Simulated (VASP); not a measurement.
# ZrSeS (P3m1) in VASP: notebook, part 2 of 2

VASP 6.6.1. The steps go on from the part before.

### 5 Single point, r2SCAN

Input file INCAR:

```
PREC = Accurate
ENCUT = 350
EDIFF = 1E-6
ISMEAR = 0
SIGMA = 0.05
LREAL = F
LASPH = T
NELM = 100
ALGO = Normal
ISIF = 2
LWAVE = F
LCHARG = F
METAGGA = R2SCAN
LMIXTAU = T
ADDGRID = F
```

Input file KPOINTS:

```
Automatic mesh
0
Gamma
  2 2 1
```

Input file POSCAR:

```
ZrSeS
1.0
    3.7500238339      0.0000000000      0.0000000000
   -1.8750119169      3.2476159049      0.0000000000
    0.0000000000      0.0000000000      6.2348208942
Zr Se S
1 1 1
Direct
    0.0132240000      0.0108820000      0.0107380000
    0.6547620000      0.3172000000      0.7466230000
    0.3334770000      0.6526150000      0.2373550000
```

Potentials or basis: VASP PAW PBE potentials, release 64 (Zr_sv, Se, S).

On the command line:

```bash
$ cat potpaw_PBE.64/Zr_sv/POTCAR potpaw_PBE.64/Se/POTCAR potpaw_PBE.64/S/POTCAR > POTCAR
$ mpirun -np 1 vasp_std > vasp.out
```

OUTCAR:

```text
PREC = Accurate
   ENCUT = 350
   EDIFF = 1E-6
   ISMEAR = 0
   LREAL = F
   LASPH = T
   NELM = 100
   ISIF = 2
   METAGGA = R2SCAN

 Found      4 irreducible k-points:

 Following reciprocal coordinates:
            Coordinates               Weight
  0.000000  0.000000  0.000000      1.000000
  0.500000 -0.000000  0.000000      1.000000
  0.000000  0.500000  0.000000      1.000000
  0.500000  0.500000  0.000000      1.000000
   k-points           NKPTS =      4   k-points in BZ     NKDIM =      4   number of bands    NBANDS=     16
   number of dos      NEDOS =    301   number of ions     NIONS =      3
   total plane-waves  NPLWV =  23040
   dimension x,y,z NGX =    24 NGY =   24 NGZ =   40
   dimension x,y,z NGXF=    48 NGYF=   48 NGZF=   80
   ions per type =               1   1   1
   NGX,Y,Z   is equivalent  to a cutoff of  10.64, 10.64, 10.67 a.u.
   NGXF,Y,Z  is equivalent  to a cutoff of  21.28, 21.28, 21.33 a.u.
 SYSTEM =  unknown system
   PREC   = accura    normal or accurate (medium, high low for compatibility)
   ISTART =      0    job   : 0-new  1-cont  2-samecut
   ICHARG =      2    charge: 1-file 2-atom 10-const
   ISPIN  =      1    spin polarized calculation?
   LNONCOLLINEAR =      F non collinear calculations
[... 57 lines left out ...]
 cond. band min:       4.8157912172   @ k =   0.0000   0.5000   0.0000
 fundamental gap:      0.8809500125
 Fermi energy:         4.2752963207

 k-point     1 :       0.0000    0.0000    0.0000
  band No.  band energies     occupation
      1     -47.4315      2.00000
      2     -24.8058      2.00000
      3     -24.6063      2.00000
      4     -24.5893      2.00000
      5      -9.4357      2.00000
      6      -8.1560      2.00000
[... 53 lines left out ...]
      3     -24.7583      2.00000
      4     -24.6419      2.00000
      5      -8.5310      2.00000
      6      -8.0344      2.00000
[... 8 lines left out ...]
     15       7.2018      0.00000
     16       9.0771      0.00000

------------------------ aborting loop because EDIFF is reached ----------------------------------------

  FORCE on cell =-STRESS in cart. coord.  units (eV):
  Direction    XX          YY          ZZ          XY          YZ          ZX
  --------------------------------------------------------------------------------------
  -------------------------------------------------------------------------------------
  Total        1.5980760      2.0740450     -2.9168298      0.0668977      0.2765619     -0.3477913
  in kB       33.7198268     43.7628990    -61.5458816      1.4115589      5.8355301     -7.3384890
  external PRESSURE =       5.3122814 kB  Pullay stress =       0.0000000 kB

 VOLUME and BASIS-vectors are now :
 -----------------------------------------------------------------------------
  energy-cutoff  :      350.00
  volume of cell :       75.93
      direct lattice vectors                 reciprocal lattice vectors
     3.750023834  0.000000000  0.000000000     0.266664972  0.153959093  0.000000000
    -1.875011917  3.247615905  0.000000000     0.000000000  0.307918187  0.000000000
     0.000000000  0.000000000  6.234820894     0.000000000  0.000000000  0.160389531

 POSITION                                       TOTAL-FORCE (eV/Angst)
 -----------------------------------------------------------------------------------
      0.02919      0.03534      0.06695         0.255570      0.834775     -0.181261
      1.86062      1.03014      4.65506         0.001977     -0.477222      0.809222
      0.02689      2.11944      1.47987        -0.257546     -0.357552     -0.627961
 -----------------------------------------------------------------------------------
    total drift:                                0.000072      0.000177     -0.000071

  FREE ENERGIE OF THE ION-ELECTRON SYSTEM (eV)
  ---------------------------------------------------
  free  energy   TOTEN  =       -49.2821742125 eV

  energy  without entropy=      -49.2821742125  energy(sigma->0) =      -49.28217421
```

OSZICAR:

```text
N       E                     dE             d eps       ncg     rms          rms(c)
DAV:   1     0.100778575139E+03    0.10078E+03   -0.98923E+03   128   0.104E+03
DAV:   2    -0.499982148462E+02   -0.15078E+03   -0.14945E+03   168   0.275E+02
DAV:   3    -0.591302861059E+02   -0.91321E+01   -0.90985E+01   256   0.584E+01
[... 11 lines left out ...]
DAV:  15    -0.492819120373E+02   -0.30758E-03   -0.28499E-04   160   0.128E-01    0.269E-02
DAV:  16    -0.492821330549E+02   -0.22102E-03   -0.40771E-04   184   0.140E-01    0.170E-02
DAV:  17    -0.492821661339E+02   -0.33079E-04   -0.39881E-05   152   0.566E-02    0.832E-03
DAV:  18    -0.492821732811E+02   -0.71472E-05   -0.44465E-06   200   0.161E-02    0.362E-03
DAV:  19    -0.492821742125E+02   -0.93143E-06   -0.44468E-07   120   0.613E-03
   1 F= -.49282174E+02 E0= -.49282174E+02  d E =-.516131E-22
```

stdout:

```text
POSCAR found type information on POSCAR ZrSeS
 POSCAR found :  3 types and       3 ions
 scaLAPACK will be used
 -----------------------------------------------------------------------------
|                                                                             |
|                                                                             |
|     You enforced a specific xc type in the INCAR file but a different       |
|     I HOPE YOU KNOW WHAT YOU ARE DOING!                                     |
|                                                                             |
 -----------------------------------------------------------------------------

 LDA part: xc-table for (None), standard interpolation
 POSCAR, INCAR and KPOINTS ok, starting setup
 FFT: planning ... GRIDC
 FFT: planning ... GRID_SOFT
 FFT: planning ... GRID
 WAVECAR not read
 entering main loop
```

Hardware: 1 thread of Intel Xeon Platinum 8559C (Emerald Rapids), shared host.

These settings aren't checked as converged: the numbers below hold their error.

Results:

| Item | Value |
| --- | --- |
| Free energy | -49.2822 eV |
| Pressure | 0.5 GPa |
| Largest force | 0.939 eV/Å |
| Band gap on the k mesh | 0.88 eV, indirect (least direct gap 1.43 eV) |

Caveat: the k mesh is coarse (spacing up to 1.01 Å⁻¹), so the values aren't converged; the PAW data sets were made with another functional, which shifts forces and pressure a little; an odd mesh through Γ misses points on the zone boundary, where band edges often lie.

### 6 Single point, r2SCAN

Edit INCAR of step 5 so:

```diff
@@ -1,3 +1,3 @@
 PREC = Accurate
-ENCUT = 350
+ENCUT = 450
 EDIFF = 1E-6
```

KPOINTS is that of step 5.

Input file POSCAR:

```
ZrSeS
1.0
    3.7500238339      0.0000000000      0.0000000000
   -1.8750119169      3.2476159049      0.0000000000
    0.0000000000      0.0000000000      6.2348208942
Zr Se S
1 1 1
Direct
    0.0000000000      0.0000000000      0.0125095500
    0.6666666667      0.3333333333      0.7533784300
    0.3333333333      0.6666666667      0.2341120300
```

Potentials or basis: VASP PAW PBE potentials, release 64 (Zr_sv, Se, S).

On the command line:

```bash
$ cat potpaw_PBE.64/Zr_sv/POTCAR potpaw_PBE.64/Se/POTCAR potpaw_PBE.64/S/POTCAR > POTCAR
$ mpirun -np 1 vasp_std > vasp.out
```

These settings aren't checked as converged: the numbers below hold their error.

Results:

```yaml
Free_energy: -49.2761 eV
Pressure: 2.1 GPa
Largest_force: 0.535 eV/Å
Band_gap_on_the_k_mesh: 0.93 eV, indirect (least direct gap 1.32 eV)
```

Caveat: the k mesh is coarse (spacing up to 1.01 Å⁻¹), so the values aren't converged; the PAW data sets were made with another functional, which shifts forces and pressure a little; an odd mesh through Γ misses points on the zone boundary, where band edges often lie.
